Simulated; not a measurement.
Runs of the program on CrB2. The structure is hexagonal, space group P6/mmm (No. 191). The conventional cell has a = 2.970 Å, b = 2.970 Å, c = 3.070 Å, α = 90.00°, β = 90.00°, γ = 120.00°. Around Cr (site symmetry 6/mmm) lie 12 B at 2.30 Å. B (site symmetry -6m2) is surrounded by 3 B at 1.71 Å.

```tsv
cell	target pressure (GPa)	gap on the mesh (eV)	pressure (GPa)	moment (μB)
relaxed to 10 GPa	10	none	10.0	0.39
relaxed to 20 GPa	20	none	20.0	(b)
relaxed	0	none	0.0	0.53
relaxed to 5 GPa	5	none	5.0	0.46
relaxed to 2 GPa	2	none	2.0	(a)
```

Alike in all rows: task relaxation of cell and atoms; level PBEsol; potentials or basis built-in PAW; spin collinear, ferromagnetic start; k mesh 10 × 10 × 9; cutoff (eV) 420; smearing fermi-dirac 0.05 eV.

Question: Fill in the values left out.

Answer: (a) 0.50; (b) 0.26.

Caveats: the plane-wave basis is chosen anew once the cell has moved, so the energies of steps on either side of that aren't comparable; the PAW data sets come from PBE, with cores solved anew for the run's functional, which leaves a small shift of forces and pressure; a cell with one magnetic atom can't hold antiferromagnetic order, which such compounds often take (some runs); the starting moments weren't kept (some runs).

A gap of «none» marks a metal or a gap under the smearing width.

Timing: 5 timed runs behind this (PBEsol cell relaxation; inputs of 3 atoms) took 23 to 27 s of wall time each (median 24 s), on 2 threads of Arm Neoverse V1. Launch command: `dft run input.yaml --threads 2 --pin off --max-ram 5632MiB --backend cpu --events-out ev --progress --plain --runs-dir out`. The hosts were shared, so the times are rough. The program was a development build.
